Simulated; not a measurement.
KRb$_{2}$GaF$_{6}$: the gap against volume

KRb$_{2}$GaF$_{6}$, Fm-3m, a = 8.790 Å. The structure is a Materials Project entry; whether it is the stable form wasn't checked. The program: r2SCAN, PAW, 500 eV, Γ-centred 6×6×6 mesh on 10 atoms, Gaussian smearing 0.02 eV; no spin polarisation. Shape and atoms are relaxed at each volume; x = ln(V/V0) with V0 = 16.980 Å³/atom. The gap is read at the mesh points alone.

```
      x gap y (eV)
-0.0619           ?
-0.0305       7.296
 0.0000       7.113
 0.0296       6.943
 0.0583       6.784
```

Question: Fit a straight line to the other rows, give the volume deformation potential of the gap and its pressure coefficient, and predict the missing gap. B0 = 43.4 GPa.

Answer: Means x = 0.01435, y = 7.0340; Σ(Δx)² = 0.004382, ΣΔxΔy = -0.02526; the slope is their ratio. y = 7.1167 − 5.7649 x. The slope is the deformation potential a = dE_g/d ln V = -5.76 eV, and dE_g/dP = −a/B0 = 133 meV/GPa. At x = -0.0619 the fit asked for gives 7.474 eV. The run gave 7.494 eV, so the fit is 0.020 eV too low, 2.8 % of the span of the series, against an rms of 0.003 eV on the fitted rows. The row lies outside the fitted range. With a term in x² added, a fit to the same known rows predicts 7.492 eV, so most of the miss is curvature that the known rows already hold.

Semilocal functionals give gaps under the measured ones; changes of the gap mostly carry over better.

Cost: 5 runs of about 12 core-minutes in all, on AMD EPYC (Zen 3) (shared hosts).